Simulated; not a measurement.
## Energy landscape near a RbScS$_{2}$ structure

All numbers below come from an electronic-structure code, DFT PBE, scalar-relativistic, plane waves, PAW.

Plane waves to 420 eV, a k mesh through Γ of 9×9×9 on the computed 4-atom cell and Gaussian smearing (0.02 eV); no spin polarisation.

Reference cell:

```xyz
4
Lattice="1.9149 1.1056 7.5520 -1.9149 1.1056 7.5520 0.0000 -2.2112 7.5520" Properties=species:S:1:pos:R:3 pbc="T T T"
Rb    0.0000    0.0000    0.0000
Sc    0.0000    0.0000   11.3280
S     0.0000    0.0000    5.1681
S     0.0000    0.0000   17.4879
```

Each variant moves atoms of this cell by the vectors given, if any (Å), and then applies a symmetric strain (tensor components, Cartesian axes). The reference cell isn't relaxed at this level. Energies are per atom at zero smearing, counted from the lowest variant. Pressure is positive in compression.

1. strain (xx yy zz yz xz xy, %) -2.68 -2.68 -5.68 0.00 0.00 0.00; moves: S3 (0.000, 0.000, -0.042); S4 (0.000, 0.000, 0.042)
2. strain (xx yy zz yz xz xy, %) 5.90 -1.42 1.21 -1.39 -0.33 -1.25; moves: Rb1 (-0.315, 0.146, -0.054); Sc2 (0.269, -0.022, -0.132); S3 (-0.031, -0.031, 0.128); S4 (0.077, -0.093, 0.058)
3. strain (xx yy zz yz xz xy, %) 6.86 6.86 -2.14 0.00 0.00 0.00; moves: S3 (0.000, 0.000, 0.212); S4 (0.000, 0.000, -0.212)
4. strain (xx yy zz yz xz xy, %) 5.03 5.03 2.03 0.00 0.00 0.00; moves: S3 (0.000, 0.000, -0.212); S4 (0.000, 0.000, 0.212)
5. strain (xx yy zz yz xz xy, %) 5.26 5.26 -3.74 0.00 0.00 0.00; moves: Rb1 (0.000, 0.000, 0.124); Sc2 (0.000, 0.000, 0.012); S3 (0.000, 0.000, 0.019); S4 (0.000, 0.000, -0.155)
6. strain (xx yy zz yz xz xy, %) 5.39 5.39 3.89 0.00 0.00 0.00; moves: S3 (0.000, 0.000, -0.085); S4 (0.000, 0.000, 0.085)
7. strain (xx yy zz yz xz xy, %) -4.00 -2.74 -5.00 -3.46 -6.00 -1.09; moves: S3 (0.016, 0.009, -0.038); S4 (-0.016, -0.009, 0.038)
8. strain (xx yy zz yz xz xy, %) 0.56 0.56 -2.44 0.00 0.00 0.00; moves: S3 (0.000, 0.000, 0.354); S4 (0.000, 0.000, -0.354)
9. strain (xx yy zz yz xz xy, %) -0.03 0.41 3.19 -0.27 0.45 -1.34; moves: Rb1 (0.026, 0.075, 0.020); Sc2 (0.009, 0.075, 0.065); S3 (-0.076, -0.070, -0.064); S4 (0.041, -0.080, -0.022)

| variant | ΔE (meV/atom) | P (GPa) | largest force (eV/Å) | gap on mesh (eV) | space group |
| --- | --- | --- | --- | --- | --- |
| 1 | 70.7 | 11.19 | 1.15 | 1.74 | R-3m |
| 2 | 76.8 | 0.13 | 1.91 | 1.67 | P1 |
| 3 | 127.5 | -5.24 | 1.85 | 1.65 | R-3m |
| 4 | 37.7 | -1.09 | 1.22 | 2.14 | R-3m |
| 5 | 27.9 | -2.44 | 1.34 | 1.89 | R3m |
| 6 | 5.2 | -4.12 | 0.08 | 1.98 | R-3m |
| 7 | 211.7 | 14.87 | 1.74 | 1.39 | C2/m |
| 8 | 238.0 | -0.14 | 3.14 | 1.23 | R-3m |
| 9 | 0.0 | 0.44 | 1.40 | 1.69 | P1 |

An odd mesh misses points on the zone edge, so a gap read on it can be too wide.

Time and hardware: 9 timed runs behind this (PBE single point; inputs of 4 atoms) needed 7.8 to 57 s of wall time each (median 12 s), on one thread (processor not recorded). The program was a development build.
